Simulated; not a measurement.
**Ru: LDA, GGA and meta-GGA on one cell**

Aim: hold the geometry of Ru and change the functional (LDA, PBEsol, r²SCAN), with LAPW and PAW, to see how pressure and electronic structure move.

Method: DFT, scalar-relativistic, functionals as named in each step.

### Step 1. The system as given

Symmetry: P6_3/mmc, No. 194, hexagonal system. The conventional cell has a = 2.706 Å, b = 2.706 Å, c = 4.282 Å, α = 90.00°, β = 90.00°, γ = 120.00°. Ru (site symmetry -6m2) has 12 Ru at 2.65 to 2.71 Å as nearest neighbours.

Structure file:

```xyz
2
Lattice="2.7058 0.0000 0.0000 -1.3529 2.3433 0.0000 0.0000 0.0000 4.2819" Properties=species:S:1:pos:R:3 pbc="T T T"
Ru    0.0000    1.5622    1.0705
Ru    1.3529    0.7811    3.2114
```

Atoms are numbered in the order of the input: Ru1, Ru2.

### Step 2. LDA, LAPW

input.yaml reads:

```yaml
crystal:
  lattice:
    - [2.7057993342, 0.0, 0.0]
    - [-1.3528996671, 2.343290961, 0.0]
    - [0.0, 0.0, 4.2819]
  atoms:
    - { symbol: Ru, position: [0.3333333333, 0.6666666667, 0.25] }
    - { symbol: Ru, position: [0.6666666667, 0.3333333333, 0.75] }
kpoints:
  mp_grid: { grid: [14, 14, 8] }
  band_path:
    path:
      - [0.0, 0.0, 0.0]
      - [0.5, 0.0, 0.0]
      - [0.3333333333, 0.3333333333, 0.0]
      - [0.0, 0.0, 0.0]
      - [0.0, 0.0, 0.5]
      - [0.5, 0.0, 0.5]
      - [0.3333333333, 0.3333333333, 0.5]
      - [0.0, 0.0, 0.5]
      - [0.5, 0.0, 0.5]
    npoints: 5
scf:
  occupations: { method: fermi_dirac, width: 0.03 }
hamiltonian:
  xc: lda
  pseudopotentials: { kind: all_electron, lapw: { basis_error: 0.001 } }
output:
  forces: true
  stress: true
  eigenvalues: true
```

The log of the run, cut to the lines that bear on the results:

```text
LAPW: plane waves up to 8.580 Å⁻¹, error target 1.0e-3 eV per atom; small_component_spin mean_spin; Ru in spheres of 1.325 Å, 26 of its electrons in bands, Dirac shells []
[...]
Pseudopotentials: kind: all_electron
Pseudopotential: Ru, LAPW, valence charge 26, Koelling and Harmon's equation, gaussian nucleus
Functional definition: SPW92
[...]
Crystal: 2 atoms, lattice volume = 27.149 Å³
Basis set: ecut = 280.4487346224817 eV, 299 PW (Γ), exchange–correlation at level 2
Bands: 32, of which v1, the nominal top of the filled ones, is band 26 counted from 1 (25 counted from 0)
Symmetry: 24 space group operations
Space group: P63/mmc (ITA 194), of the structure as read, at distance tolerance 3.0e-5 Å
k-points: 120 of 1568
[...]
SCF iter   1: F=—  HF=-246351.202475 eV  |F-HF|=—  |Δ(HF+E_count)|=         —  Δρ=4.94e-2  dr2=3.24e-1  ethr=6.20e-4  ⟨swp⟩=2.5  Hψ=24824  notcnv=0
[...]
SCF iter   8: F=-246349.828350 eV  HF=-246349.828350 eV  |F-HF|=5.72e-8  |Δ(HF+E_count)|=   3.02e-7  Δρ=1.34e-5  dr2=4.70e-8  ethr=1.07e-9  ⟨swp⟩=2.0  Hψ=11192  notcnv=0
[...]
NSCF: frozen V_eff on 41 k-points
SCF converged after 8 iterations
Free energy (F): -246349.828350 eV
[...]
E sigma→0 (E₀):  -246349.824982 eV
Entropy (-TS):   -0.006735 eV (-3.367 meV/atom)
Fermi energy:    25.452421 eV
[...]
--- Forces (eV/Å), atoms counted from 1 ---
  atom   1  Ru    -0.00000000     0.00000000     0.00000000
  atom   2  Ru     0.00000000    -0.00000000     0.00000000
[...]
--- Stress (GPa, compression-positive) ---
      -11.359305      -0.000000       0.000000
       -0.000000     -11.359305       0.000000
        0.000000       0.000000     -13.797228
  P = ⅓ Tr σ = -12.1719 GPa (-121.719 kbar)
--- Band table (eV; the first three rows and the last of 120) ---
[...]
```

Wall time 38 s (1 thread, shared host).

Read from it: pressure -12.17 GPa; no gap.

### Step 3. LDA, PAW

input.yaml: that of step 2 with these lines changed.

```diff
@@ -26,3 +26,3 @@
   xc: lda
-  pseudopotentials: { kind: all_electron, lapw: { basis_error: 0.001 } }
+  pseudopotentials: { kind: paw }
 output:
@@ -31 +31,2 @@
   eigenvalues: true
+  efg: { contact_densities: true }
```

The log of the run, cut to the lines that bear on the results:

```text
Ru: output.efg is read without spin–orbit coupling, which moves field gradients at and beside such atoms by some per cent and up to a factor of two; PAW files take it under magnetization.noncollinear and magnetization.spin_orbit
[...]
Pseudopotentials: kind: paw
Pseudopotential: Ru, paw, valence charge 16, recommended cutoff 420 eV (normal)
Functional definition: SPW92
[...]
Crystal: 2 atoms, lattice volume = 27.149 Å³
Basis set: ecut = 420 eV, 537 PW (Γ)
Bands: 20, of which v1, the nominal top of the filled ones, is band 16 counted from 1 (15 counted from 0)
Symmetry: 24 space group operations
Space group: P63/mmc (ITA 194), of the structure as read, at distance tolerance 3.0e-5 Å
k-points: 120 of 1568
[...]
SCF iter   1: F=—  HF=-11516.549750 eV  |F-HF|=—  |Δ(HF+E_count)|=         —  Δρ=9.99e-3  dr2=1.22e-2  ethr=1.77e-3  ⟨swp⟩=5.3  Hψ=9533  notcnv=0
[...]
  atom   2  Ru    -0.00000000    -0.00000000     0.00000000
[...]
--- Stress (GPa, compression-positive) ---
      -11.476220       0.000000       0.000000
        0.000000     -11.476220       0.000000
        0.000000       0.000000     -13.908029
  P = ⅓ Tr σ = -12.2868 GPa (-122.868 kbar)
--- PAW observables at the nuclei: V_zz in 10²¹ V/m², potentials from the cell's mean, atoms counted from 1 ---
  atom   1  Ru V_zz =    -0.978984   η = 0.0000   by run symmetry: allowed
            electrostatic potential = -6805.405248 V   contact ρ = 716489.331529 e/Å³
  atom   2  Ru V_zz =    -0.978984   η = 0.0000   by run symmetry: allowed
            electrostatic potential = -6805.405248 V   contact ρ = 716489.331529 e/Å³
--- Band table (eV; the first three rows and the last of 120) ---
  k-point 0: bands = ["-49.7795", "-49.5715", "-20.3304", "-19.3801", "-19.3801", "-19.2082", "-19.2082", "-19.1737", "15.1665", "16.9775", "20.6055", "20.6055", "20.7747", "21.2908", "21.2908", "21.8176", "21.8176", "24.4097", "24.4097", "24.4902"]
[...]
```

Wall time 5.9 s (1 thread, shared host).

This run gives: pressure -12.29 GPa; no gap; Vzz Ru1 -0.98 (η = 0.00) (10²¹ V/m²).

### Step 4. PBEsol, LAPW

input.yaml: that of step 3 with these lines changed.

```diff
@@ -25,4 +25,4 @@
 hamiltonian:
-  xc: lda
-  pseudopotentials: { kind: paw }
+  xc: pbesol
+  pseudopotentials: { kind: all_electron, lapw: { basis_error: 0.001 } }
 output:
@@ -31,2 +31 @@
   eigenvalues: true
-  efg: { contact_densities: true }
```

The log of the run, cut to the lines that bear on the results:

```text
LAPW: plane waves up to 8.585 Å⁻¹, error target 1.0e-3 eV per atom; small_component_spin mean_spin; Ru in spheres of 1.325 Å, 26 of its electrons in bands, Dirac shells []
[...]
Pseudopotentials: kind: all_electron
Pseudopotential: Ru, LAPW, valence charge 26, Koelling and Harmon's equation, gaussian nucleus
Functional definition: PBEsol
[...]
Crystal: 2 atoms, lattice volume = 27.149 Å³
Basis set: ecut = 280.83540365525613 eV, 299 PW (Γ), exchange–correlation at level 2
Bands: 32, of which v1, the nominal top of the filled ones, is band 26 counted from 1 (25 counted from 0)
Symmetry: 24 space group operations
Space group: P63/mmc (ITA 194), of the structure as read, at distance tolerance 3.0e-5 Å
k-points: 120 of 1568
[...]
SCF iter   1: F=—  HF=-246467.392506 eV  |F-HF|=—  |Δ(HF+E_count)|=         —  Δρ=5.10e-2  dr2=3.48e-1  ethr=6.67e-4  ⟨swp⟩=2.5  Hψ=24792  notcnv=0
[...]
SCF iter   8: F=-246466.024811 eV  HF=-246466.024811 eV  |F-HF|=5.58e-8  |Δ(HF+E_count)|=   2.32e-7  Δρ=1.19e-5  dr2=3.99e-8  ethr=8.12e-10  ⟨swp⟩=2.0  Hψ=11192  notcnv=0
[...]
NSCF: frozen V_eff on 41 k-points
SCF converged after 8 iterations
Free energy (F): -246466.024811 eV
[...]
E sigma→0 (E₀):  -246466.021369 eV
Entropy (-TS):   -0.006885 eV (-3.443 meV/atom)
Fermi energy:    25.610467 eV
[...]
--- Forces (eV/Å), atoms counted from 1 ---
  atom   1  Ru     0.00000000     0.00000000     0.00000000
  atom   2  Ru    -0.00000000    -0.00000000     0.00000000
[...]
--- Stress (GPa, compression-positive) ---
       -5.573182       0.000000       0.000000
        0.000000      -5.573182       0.000000
        0.000000       0.000000      -7.670469
  P = ⅓ Tr σ = -6.2723 GPa (-62.723 kbar)
--- Band table (eV; the first three rows and the last of 120) ---
[...]
```

Run time: 40 s. Hardware: 1 thread, shared host.

In short: pressure -6.27 GPa; no gap.

### Step 5. PBEsol, PAW

input.yaml: that of step 4 with these lines changed.

```diff
@@ -26,3 +26,3 @@
   xc: pbesol
-  pseudopotentials: { kind: all_electron, lapw: { basis_error: 0.001 } }
+  pseudopotentials: { kind: paw }
 output:
@@ -31 +31,2 @@
   eigenvalues: true
+  efg: { contact_densities: true }
```

The log of the run, cut to the lines that bear on the results:

```text
Ru: output.efg is read without spin–orbit coupling, which moves field gradients at and beside such atoms by some per cent and up to a factor of two; PAW files take it under magnetization.noncollinear and magnetization.spin_orbit
[...]
Pseudopotentials: kind: paw
Pseudopotential: Ru, paw, valence charge 16, recommended cutoff 420 eV (normal)
Functional definition: PBEsol
[...]
Crystal: 2 atoms, lattice volume = 27.149 Å³
Basis set: ecut = 420 eV, 537 PW (Γ), exchange–correlation on 40×40×60 points (8 copies of the dense FFT grid, shifted against one another)
Bands: 20, of which v1, the nominal top of the filled ones, is band 16 counted from 1 (15 counted from 0)
Symmetry: 24 space group operations
Space group: P63/mmc (ITA 194), of the structure as read, at distance tolerance 3.0e-5 Å
k-points: 120 of 1568
[...]
  atom   2  Ru     0.00000000    -0.00000000     0.00000000
[...]
--- Stress (GPa, compression-positive) ---
       -5.559923       0.000000       0.000000
        0.000000      -5.559923       0.000000
        0.000000       0.000000      -7.631876
  P = ⅓ Tr σ = -6.2506 GPa (-62.506 kbar)
--- PAW observables at the nuclei: V_zz in 10²¹ V/m², potentials from the cell's mean, atoms counted from 1 ---
  atom   1  Ru V_zz =    -0.935626   η = 0.0000   by run symmetry: allowed
            electrostatic potential = -6805.265319 V   contact ρ = 718383.735370 e/Å³
  atom   2  Ru V_zz =    -0.935626   η = 0.0000   by run symmetry: allowed
            electrostatic potential = -6805.265319 V   contact ρ = 718383.735370 e/Å³
--- Band table (eV; the first three rows and the last of 120) ---
  k-point 0: bands = ["-49.6850", "-49.4782", "-20.2008", "-19.2529", "-19.2529", "-19.0815", "-19.0815", "-19.0463", "15.3202", "17.1389", "20.7746", "20.7746", "20.9461", "21.4611", "21.4611", "21.9873", "21.9873", "24.5749", "24.5749", "24.6120"]
[...]
```

It took 6.5 s on 1 thread, shared host.

This run gives: pressure -6.25 GPa; no gap; Vzz Ru1 -0.94 (η = 0.00) (10²¹ V/m²).

### Step 6. r²SCAN, LAPW

input.yaml: that of step 5 with these lines changed.

```diff
@@ -25,4 +25,4 @@
 hamiltonian:
-  xc: pbesol
-  pseudopotentials: { kind: paw }
+  xc: r2scan
+  pseudopotentials: { kind: all_electron, lapw: { basis_error: 0.001 } }
 output:
@@ -31,2 +31 @@
   eigenvalues: true
-  efg: { contact_densities: true }
```

The log of the run, cut to the lines that bear on the results:

```text
LAPW: plane waves up to 8.587 Å⁻¹, error target 1.0e-3 eV per atom; small_component_spin mean_spin; Ru in spheres of 1.325 Å, 26 of its electrons in bands, Dirac shells []
[...]
Pseudopotentials: kind: all_electron
Pseudopotential: Ru, LAPW, valence charge 26, Koelling and Harmon's equation, gaussian nucleus
Functional definition: r2SCAN
[...]
Crystal: 2 atoms, lattice volume = 27.149 Å³
Basis set: ecut = 280.95863689145415 eV, 299 PW (Γ), exchange–correlation at level 3
Bands: 32, of which v1, the nominal top of the filled ones, is band 26 counted from 1 (25 counted from 0)
Symmetry: 24 space group operations
Space group: P63/mmc (ITA 194), of the structure as read, at distance tolerance 3.0e-5 Å
k-points: 120 of 1568
[...]
SCF iter   1: F=—  HF=-246626.808980 eV  |F-HF|=—  |Δ(HF+E_count)|=         —  Δρ=4.45e-2  dr2=2.65e-1  dr2_τ=1.33e0  ethr=5.07e-4  ⟨swp⟩=2.7  Hψ=24955  notcnv=0
[...]
the basis was enlarged: its passes take 3.5 MiB over the memory plan, 1 of 1 planned eigensolver slots
[...]
SCF iter   8: F=-246625.903743 eV  HF=-246625.903743 eV  |F-HF|=2.23e-8  |Δ(HF+E_count)|=   4.67e-7  Δρ=1.57e-5  dr2=5.26e-8  dr2_τ=1.48e-9  ethr=1.52e-9  ⟨swp⟩=3.0  Hψ=11770  notcnv=0
[...]
NSCF: frozen V_eff on 41 k-points
SCF converged after 8 iterations
Free energy (F): -246625.903743 eV
[...]
E sigma→0 (E₀):  -246625.900489 eV
Entropy (-TS):   -0.006508 eV (-3.254 meV/atom)
Fermi energy:    25.614074 eV
[...]
--- Forces (eV/Å), atoms counted from 1 ---
  atom   1  Ru     0.00000000     0.00000000     0.00000000
  atom   2  Ru     0.00000000    -0.00000000     0.00000000
[...]
--- Stress (GPa, compression-positive) ---
       -1.108070       0.000000       0.000000
        0.000000      -1.108070       0.000000
        0.000000       0.000000      -3.622620
  P = ⅓ Tr σ = -1.9463 GPa (-19.463 kbar)
--- Band table (eV; the first three rows and the last of 120) ---
[...]
```

Run time: 46 s. Hardware: 1 thread, shared host.

Read from it: pressure -1.95 GPa; no gap.

### Step 7. r²SCAN, PAW

input.yaml: that of step 6 with these lines changed.

```diff
@@ -26,3 +26,3 @@
   xc: r2scan
-  pseudopotentials: { kind: all_electron, lapw: { basis_error: 0.001 } }
+  pseudopotentials: { kind: paw }
 output:
@@ -31 +31,2 @@
   eigenvalues: true
+  efg: { contact_densities: true }
```

The log of the run, cut to the lines that bear on the results:

```text
Ru: output.efg is read without spin–orbit coupling, which moves field gradients at and beside such atoms by some per cent and up to a factor of two; PAW files take it under magnetization.noncollinear and magnetization.spin_orbit
[...]
Pseudopotentials: kind: paw
Pseudopotential: Ru, paw, valence charge 16, recommended cutoff 500 eV (meta_gga)
Functional definition: r2SCAN
[...]
Crystal: 2 atoms, lattice volume = 27.149 Å³
Basis set: ecut = 500 eV, 687 PW (Γ), exchange–correlation on 80×80×128 points (64 copies of the dense FFT grid, shifted against one another)
Bands: 20, of which v1, the nominal top of the filled ones, is band 16 counted from 1 (15 counted from 0)
Symmetry: 24 space group operations
Space group: P63/mmc (ITA 194), of the structure as read, at distance tolerance 3.0e-5 Å
k-points: 120 of 1568
[...]
  atom   2  Ru     0.00000000    -0.00000000     0.00000000
[...]
--- Stress (GPa, compression-positive) ---
       -1.190148      -0.000000       0.000000
        0.000000      -1.190148       0.000000
        0.000000       0.000000      -3.703209
  P = ⅓ Tr σ = -2.0278 GPa (-20.278 kbar)
--- PAW observables at the nuclei: V_zz in 10²¹ V/m², potentials from the cell's mean, atoms counted from 1 ---
  atom   1  Ru V_zz =    -0.823150   η = 0.0000   by run symmetry: allowed
            electrostatic potential = -6804.991473 V   contact ρ = 719000.638318 e/Å³
  atom   2  Ru V_zz =    -0.823150   η = 0.0000   by run symmetry: allowed
            electrostatic potential = -6804.991473 V   contact ρ = 719000.638318 e/Å³
--- Band table (eV; the first three rows and the last of 120) ---
  k-point 0: bands = ["-51.9442", "-51.7204", "-21.6823", "-20.6763", "-20.6763", "-20.4943", "-20.4943", "-20.4544", "15.0692", "16.9184", "20.6985", "20.6985", "20.8744", "21.3989", "21.3989", "21.9304", "21.9304", "24.6235", "24.6235", "24.7433"]
[...]
```

Wall time 11 s (1 thread, shared host).

This run gives: pressure -2.03 GPa; no gap; Vzz Ru1 -0.82 (η = 0.00) (10²¹ V/m²).

### Step 8. Comparison

| run | pressure (GPa) | Vzz Ru1 (10²¹ V/m²) | SCF cycles, all passes | time |
| --- | --- | --- | --- | --- |
| LDA, LAPW | -12.17 | – | 8 | 38 s |
| LDA, PAW | -12.29 | -0.98 | 6 | 5.9 s |
| PBEsol, LAPW | -6.27 | – | 8 | 40 s |
| PBEsol, PAW | -6.25 | -0.94 | 6 | 6.5 s |
| r²SCAN, LAPW | -1.95 | – | 8 | 46 s |
| r²SCAN, PAW | -2.03 | -0.82 | 6 | 11 s |

### Step 9. Results

| quantity | value |
| --- | --- |
| pressure, LDA (LAPW) | -12.17 GPa |
| pressure, PBEsol (LAPW) | -6.27 GPa |
| pressure, r²SCAN (LAPW) | -1.95 GPa |

In words: At the same cell the pressure rises in the order LDA (-12.2 GPa) < PBEsol (-6.3 GPa) < r²SCAN (-1.9 GPa) (LAPW): the lower it is, the smaller the cell that the functional wants. Over the pairs set side by side here (LDA, PBEsol, r²SCAN), PAW stays within 0.11 GPa of LAPW.
